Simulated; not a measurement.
# WS2: a single-point run

The task is a single-point run on WS2. The structure is shown as the input types it.

Method: DFT, PBEsol, all-electron PAW with datasets made for the crystal, scalar-relativistic.

7 further runs of the same task are left out: 7 that didn't finish. Runs told in other sessions of the task aren't counted.

## 1. The structure to begin with

It takes space group P1 (No. 1, triclinic). Conventional cell: a = 3.131 Å, b = 3.158 Å, c = 6.393 Å, α = 89.22°, β = 76.16°, γ = 60.87°. W (site symmetry 1) has 6 S at 2.37 to 2.44 Å in its first shell of neighbours. S (site symmetry 1) is surrounded by 3 W at 2.37 to 2.44 Å. S (site symmetry 1) is surrounded by 3 W at 2.39 to 2.44 Å.

Cell or atoms stand a little off a more symmetric structure (R3m at a tolerance of 0.3 Å), so results at this geometry aren't those of that ideal crystal.

Structure file:

```cif
data_structure
_symmetry_space_group_name_H-M 'P1'
_symmetry_Int_Tables_number 1
_cell_length_a 3.1307
_cell_length_b 3.1583
_cell_length_c 6.3928
_cell_angle_alpha 89.218
_cell_angle_beta 76.163
_cell_angle_gamma 60.866
_cell_volume 53.22
loop_
_atom_site_label
_atom_site_type_symbol
_atom_site_symmetry_multiplicity
_atom_site_Wyckoff_symbol
_atom_site_fract_x
_atom_site_fract_y
_atom_site_fract_z
_atom_site_occupancy
W1 W 1 a 0.00000 0.00000 0.00000 1
S1 S 1 a 0.49940 0.75030 0.25090 1
S2 S 1 a 0.83800 0.58100 0.74300 1
```

## 2. Running it

input.yaml

```yaml
crystal:
  lattice:
    - [1.6497500473, 0.9890596007, 6.1882363668]
    - [-1.5082507213, 0.9574795931, 6.1566563591]
    - [0.0434005741, -1.7616392938, 6.1450972741]
  atoms:
    - { symbol: W, position: [0.0, 0.0, 0.0] }
    - { symbol: S, position: [0.7503, 0.7503, 0.7503] }
    - { symbol: S, position: [0.581, 0.581, 0.581] }
kpoints:
  mp_grid: { grid: [15, 15, 15] }
scf:
  occupations: { method: fermi_dirac, width: 0.03 }
hamiltonian:
  xc: pbesol
  pseudopotentials: { kind: all_electron, datasets: crystal }
output:
  forces: true
  stress: true
  eigenvalues: true
  efg: { contact_densities: true }
```

Run with:

```bash
> dft run input.yaml --threads 1 --pin off --max-ram 4096MiB --backend cpu --events-out ev --progress --plain --runs-dir out
```

**Question.** How will this run end, and is anything wrong with its input?

The program refused the input before any cycle. Its message: «memory limit exceeded: the `scf loop` phase needs 16.18 GiB against the run's memory maximum of 4.00 GiB; largest carriers: site augmentations 14.63 GiB, ion tables 0.85 GiB, wavefunctions 0.30 GiB ...»

The run needs more memory than it was given. It asks for 16.18 GiB, and 4.00 GiB are there.

The cure: give it more memory, or shrink what the message names as the largest carriers.

Run time: the run behind this (3 atoms in its input) lasted 1.1 s of wall time on one thread of Arm Neoverse V2. The host was shared, so the time is rough. The program was a development build.
